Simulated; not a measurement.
# CdSe with Bi replacing Cd: Gradients around a point defect

Defect: Bi replacing Cd, cell charge +1, 32 atoms; a supercell of CdSe (wurtzite type, P6_3mc) built from a structure deposited in the COD, with the ions relaxed around the defect (PBE).

Space group P3m1 (No. 156); a = 8.6000, c = 14.0400 Å, γ = 120.00°.

| site | Wyckoff | site symmetry | x | y | z |
| --- | --- | --- | --- | --- | --- |
| Bi | 1a | 3m. | 0.0000 | 0.0000 | 0.0002 |
| Cd2 | 1a | 3m. | 0.0000 | 0.0000 | 0.5028 |
| Cd3 | 3d | .m. | 0.9929 | 0.4964 | 0.0070 |
| Cd4 | 3d | .m. | 0.9993 | 0.4996 | 0.5013 |
| Cd9 | 3d | .m. | 0.1700 | 0.8300 | 0.2566 |
| Cd10 | 3d | .m. | 0.1682 | 0.8318 | 0.7443 |
| Cd15 | 1c | 3m. | 0.6667 | 0.3333 | 0.2557 |
| Cd16 | 1c | 3m. | 0.6667 | 0.3333 | 0.7510 |
| Se17 | 1a | 3m. | 0.0000 | 0.0000 | 0.2001 |
| Se18 | 1a | 3m. | 0.0000 | 0.0000 | 0.6912 |
| Se19 | 3d | .m. | 0.9989 | 0.4995 | 0.1920 |
| Se20 | 3d | .m. | 0.9971 | 0.4986 | 0.6887 |
| Se25 | 3d | .m. | 0.1666 | 0.8334 | 0.4423 |
| Se26 | 3d | .m. | 0.1771 | 0.8229 | 0.9342 |
| Se31 | 1c | 3m. | 0.6667 | 0.3333 | 0.4411 |
| Se32 | 1c | 3m. | 0.6667 | 0.3333 | 0.9389 |

One atom of each set is listed.

The numbers come from a DFT calculation (PBE, plane waves and PAW, scalar-relativistic, 420 eV cutoff, Γ-centred 3×3×2 k-points, Fermi–Dirac smearing 0.01 eV, cell charge +1).

V_zz is the principal component of the electric field gradient with the largest magnitude, η = (V_xx − V_yy)/V_zz and C_Q = eQV_zz/h.

Moments used: Q(209Bi) = -516.0 mb. A dash for C_Q marks nuclei without such a moment.

The last gradient column comes from a run on the pure host: its own cell of 4 atoms at the same lattice, PBE, 9×9×5 k-points, ions relaxed with PBE. Small differences can come from the two k-meshes.

(1) What gradients do the nuclei at and around the defect feel?

Results:

(1) The run is not spin-polarised.

```
site  atoms alike  distance (Å)  to the next image (Å)  V_zz (10²¹ V/m²)     η  C_Q (MHz)  V_zz (η) in the pure host
  Bi            1          0.00                   8.60              2.65  0.00      -33.0            Cd 0.079 (0.00)
Se26            3          2.80                   6.52              5.74  0.20          –                0.29 (0.00)
Se17            1          2.81                   9.05              7.14  0.00          –                0.29 (0.00)
 Cd3            3          4.30                   4.30              4.03  0.51          –               0.079 (0.00)
Se18            1          4.34                   9.63             -1.17  0.00          –                0.29 (0.00)
Cd10            3          4.38                   7.47              4.52  0.22          –               0.079 (0.00)
 Cd9            3          4.40                   7.46              2.83  0.55          –               0.079 (0.00)
Se32            1          5.04                   5.04             -0.31  0.00          –                0.29 (0.00)
Se19            3          5.07                   5.07              2.33  0.16          –                0.29 (0.00)
Se31            1          7.94                   7.94              0.64  0.00          –                0.29 (0.00)
 Cd4            3          8.22                   8.22              0.85  0.26          –               0.079 (0.00)
```

The nearest sites are listed, then the nearest (where missing) and the farthest of each element: 11 of 16 sites, with |V_zz| up to 1.56 on the others.

Against the pure host, among the host's own atoms, the gradient tensor moves most on Se17 at 2.81 Å, by 6.85 along its most changed direction (V_zz from 0.29 to 7.14); on Cd4, the farthest listed (8.22 Å), it moves by 0.77. On Se26, Cd3 and Cd9 the largest value lies along another axis than in the host, so the two V_zz can't be compared directly. On Se18 and Se32 the defect's part outweighs the host's, and V_zz turns sign along the same axis.

The impurity has 4 Se at 2.80–2.81 Å.

The defect repeats with the cell of 32 atoms, so it feels its images. Cd3, Se32, Se19, Se31 and Cd4 lie about as near to a second image as to the first, so V_zz and η there (zeros too) aren't those beside a lone defect. The relaxation keeps the site symmetry 3m of the start, so the impurity can move only along its axis; a start off the site could end lower. A uniform background compensates the cell's charge. Spin–orbit coupling is left out, which by the program's warning shifts gradients at and beside heavy atoms such as Bi by some per cent, and by up to a factor of two. With a gap of 0.8 eV on this mesh, small gradients can still move by 0.1 × 10²¹ V/m² or more as the k-mesh gets denser.

Of two timed runs behind this (inputs of 4 to 32 atoms), the shorter took 80 s of wall time and the longer 4.9 min, on 1 to 4 threads of Arm Neoverse N1 or Arm Neoverse V2. Launch command of the longer: `dft run input.yaml --threads 4 --pin off --max-ram 8192MiB --backend cpu --events-out ev --progress --plain --runs-dir out`. The machines were shared with other jobs. The program was a development build.
